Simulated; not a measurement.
CrClO:

```
Cr Cl O
1.0
     3.19008    0.00000    0.00000
     0.00000    3.86656    0.00000
     0.00000    0.00000    7.95246
Cr Cl O
2 2 2
Cartesian
  1.5950 1.9333 7.1092
  0.0000 0.0000 0.8433
  1.5950 0.0000 2.5335
  0.0000 1.9333 5.4190
  0.0000 1.9333 0.4150
  1.5950 0.0000 7.5375
```

The cell is a database's computed one.

Base run:

```yaml
Program: an electronic-structure code
Functional: PBEsol
Potentials_or_basis: built-in PAW
Cutoff: "420 eV (not typed: the program's choice for these potentials)"
k_mesh: 7 × 6 × 3
Occupations: fermi-dirac, width 0.05 eV
Spin: collinear spin, ferromagnetic start
Starting_moments: "[1.5, 1.5, 0.0, 0.0, 0.0, 0.0] μB"
Fixed_moment: 3 μB
```

Its results: pressure -5.9 GPa; site moments Cr +1.21; Cl +0.00; O +0.00 μB; largest force 0.572 eV/Å.

Q: After a change of settings the same cell gave: pressure 25.6 GPa; site moments Cr +3.19; Cl +0.62; O +0.84 μB; largest force 2.116 eV/Å. Which change was it?
A. fixed moment from 3 μB to 7.5 μB; moments at the start from [1.5, 1.5, 0.0, 0.0, 0.0, 0.0] to [3.75, 3.75, 0.0, 0.0, 0.0, 0.0]
B. fixed moment from 3 μB to 1.5 μB; moments at the start from [1.5, 1.5, 0.0, 0.0, 0.0, 0.0] to [0.75, 0.75, 0.0, 0.0, 0.0, 0.0]
C. fixed moment from 3 μB to 6 μB; moments at the start from [1.5, 1.5, 0.0, 0.0, 0.0, 0.0] to [3.0, 3.0, 0.0, 0.0, 0.0, 0.0]
D. fixed moment from 3 μB to 12 μB; moments at the start from [1.5, 1.5, 0.0, 0.0, 0.0, 0.0] to [6.0, 6.0, 0.0, 0.0, 0.0, 0.0]

A: D.

Caveats: this functional lacks dispersion, which binds the layers, so the pressure and a relaxed spacing across them are unreliable; the total moment is fixed, so each spin has its own Fermi level; only a ferromagnetic start was run, and an antiferromagnetic order may lie lower in energy; the PAW data sets come from PBE, with cores solved anew for the run's functional, which leaves a small shift of forces and pressure; the thresholds are loose for stress; forces of over 1 eV/Å show positions far from the minimum, so gaps and moduli don't describe the material at rest (some runs).

Run times: 7 timed runs behind this (PBEsol single point; inputs of 6 atoms) took 7.9 to 13 s of wall time each (median 9.1 s), on 2 threads of Intel Xeon Platinum 8488C (Sapphire Rapids). Launch command: `dft run input.yaml --threads 2 --pin off --max-ram 5632MiB --backend cpu --events-out ev --progress --plain --runs-dir out`. The hosts were shared, and the program was a development build.
